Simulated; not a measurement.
MnPt3: the effect of functional

The system is MnPt3.

```xyz
4
Lattice="3.9000 0.0000 0.0000 0.0000 3.9000 0.0000 0.0000 0.0000 3.9000" Properties=species:S:1:pos:R:3 pbc="T T T"
Pt    1.9500    1.9500    0.0000
Pt    1.9500    0.0000    1.9500
Pt    0.0000    1.9500    1.9500
Mn    0.0000    0.0000    0.0000
```

Alike in all runs:

```yaml
Program: an electronic-structure code
Task: projected density of states
Potentials_or_basis: built-in PAW
k_mesh: 4 × 4 × 4
Occupations: fermi-dirac, width 0.05 eV
Spin: collinear spin, ferromagnetic start
Starting_moments: "[0.0, 0.0, 0.0, 4.0] μB"
```

```tsv
functional	cutoff	pressure (GPa)	moment (μB)
LDA	420 eV (not typed: the program's choice for these potentials)	-11.6	4.27
PBEsol	420 eV (not typed: the program's choice for these potentials)	?	?
r2SCAN	500 eV (not typed: the program's choice for these potentials)	2.5	4.99
HSE06	420 eV (not typed: the program's choice for these potentials)	2.9	5.16
PBE0	420 eV (not typed: the program's choice for these potentials)	3.1	5.09
r2SCAN0	500 eV (not typed: the program's choice for these potentials)	0.7	5.10
```

Task: What does the run with functional PBEsol give?

Result: Pressure -5.7 GPa; moment 4.36 μB.

Caveats: all runs use coarse meshes; the PAW data sets come from PBE, with cores solved anew for the run's functional, which leaves a small shift of forces and pressure; the magnetic or orbital state may not be the lowest (some runs); the thresholds are loose for stress (some runs).

Cost: 6 timed runs behind this (inputs of 4 atoms) needed 10 s to 2.8 min of wall time each (median 64 s), on 2 threads of Intel Xeon at 2.5 GHz (Skylake/Cascade Lake). Launch command: `dft run input.yaml --threads 2 --pin off --max-ram 5632MiB --backend cpu --events-out ev --progress --plain --runs-dir out`. The hosts were shared, and the program was a development build.
